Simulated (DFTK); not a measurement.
A run of DFTK 0.8.2 is set up as follows.

File run.jl:

```julia
using DFTK
using PseudoPotentialData
using Unitful, UnitfulAtomic
using LinearAlgebra, Printf
include("save.jl")
disable_threading()

# lattice vectors are the columns
lattice = austrip(1u"Å") * [           0.0          2.731          2.731;
                    2.731            0.0          2.731;
                    2.731          2.731            0.0]
symbols   = [:Ca, :F, :F]
positions = [[0.0, 0.0, 0.0],
             [0.75, 0.75, 0.75],
             [0.25, 0.25, 0.25]]
pseudopotentials = PseudoFamily("dojo.nc.sr.pbe.v0_4_1.standard.upf")
elements = Dict(s => ElementPsp(s, pseudopotentials) for s in unique(symbols))
atoms    = [elements[s] for s in symbols]

build_model(lattice, positions; symmetries=true) =
    model_DFT(lattice, atoms, positions;
              functionals=PBE(),
              temperature=austrip(0.05u"eV"),
              smearing=Smearing.FermiDirac(),
              symmetries)
Ecut  = 42.0  # hartree
kgrid = [8, 8, 8]
tol   = 1e-6
to_GPa = ustrip(uconvert(u"GPa", 1u"hartree/bohr^3"))

model = build_model(lattice, positions)
basis = PlaneWaveBasis(model; Ecut, kgrid)
display(basis)
scfres = self_consistent_field(basis;
                               tol,
                               nbandsalg=AdaptiveBands(model; n_bands_converge=17))
display(scfres.energies)
@printf "Fermi level: %.6f eV\n" ustrip(auconvert(u"eV", something(scfres.εF, NaN)))
forces = compute_forces_cart(scfres)
println("Forces (eV/Å)")
for (s, f) in zip(symbols, forces)
    @printf "%-3s %12.6f %12.6f %12.6f\n" s ustrip.(auconvert.(u"eV/Å", f))...
end
stress = compute_stresses_cart(scfres)
println("Stress (GPa)")
display(round.(stress * to_GPa; digits=4))
println("Levels at the first k-point (eV): ", round.(ustrip.(auconvert.(u"eV", scfres.eigenvalues[1][1:scfres.n_bands_converge])); digits=4))
save_scf!(scfres; forces, stress)

points = Dict("G" => [0.0, 0.0, 0.0], "K" => [0.375, 0.375, 0.75], "L" => [0.5, 0.5, 0.5], "U" => [0.625, 0.25, 0.625], "W" => [0.5, 0.25, 0.75], "X" => [0.5, 0.0, 0.5])
segments = [("G", "X", 7), ("X", "W", 4), ("W", "K", 3), ("K", "G", 7), ("G", "L", 6), ("L", "U", 4), ("U", "W", 3), ("W", "L", 5), ("L", "K", 4), ("U", "X", 3)]
kcoords = vcat([[points[a] + t * (points[b] - points[a]) for t in range(0, 1, n)] for (a, b, n) in segments]...)
bands = compute_bands(scfres, ExplicitKpoints(kcoords); n_bands=19, tol=1e-5)
for (k, ε) in zip(bands.basis.kpoints, bands.eigenvalues)
    @printf "%d %8.4f %8.4f %8.4f " k.spin k.coordinate...
    println(join([@sprintf("%9.4f", e) for e in ustrip.(auconvert.(u"eV", ε .- scfres.εF))]))
end
results["band_energies"] = rows(bands.eigenvalues); results["band_kpoints"] = rows(kcoords)
```

Potentials or basis: dojo.nc.sr.pbe.v0_4_1.standard.upf (PBE).

Command:

```sh
$ julia --threads=1 run.jl  # save.jl only writes the numbers to a file and isn't shown; printed stress counts tension as positive; times include loading and compiling
```

Q: What does it give for the pressure?

A: 1.9 GPa.

Q: What does it give for the band gap on the k mesh?

A: 7.33 eV, indirect (least direct gap 7.59 eV).

Levels at the corners of the path, in eV from the valence-band top:
```csv
point,band 10,band 11,band 12,band 13,band 14,band 15
Γ,-0.25,-0.25,-0.25,7.33,9.19,9.19
X,-0.36,-0.36,0.00,8.14,9.54,10.10
W,-1.03,-0.28,-0.09,8.46,9.76,9.95
K,-0.64,-0.44,-0.10,8.40,9.73,9.83
Γ,-0.25,-0.25,-0.25,7.33,9.19,9.19
L,-1.23,-0.83,-0.83,9.40,9.40,9.77
U,-0.64,-0.44,-0.10,8.40,9.73,9.83
W,-1.03,-0.28,-0.09,8.46,9.76,9.95
L,-1.23,-0.83,-0.83,9.40,9.40,9.77
K,-0.64,-0.44,-0.10,8.40,9.73,9.83
U,-0.64,-0.44,-0.10,8.40,9.73,9.83
X,-0.36,-0.36,0.00,8.14,9.54,10.10
```

Cost: the PBE band structure behind this (3 atoms in its input) took 2.2 min on one thread of Intel Xeon 6975P-C (Granite Rapids). The host was shared, so the time is rough.
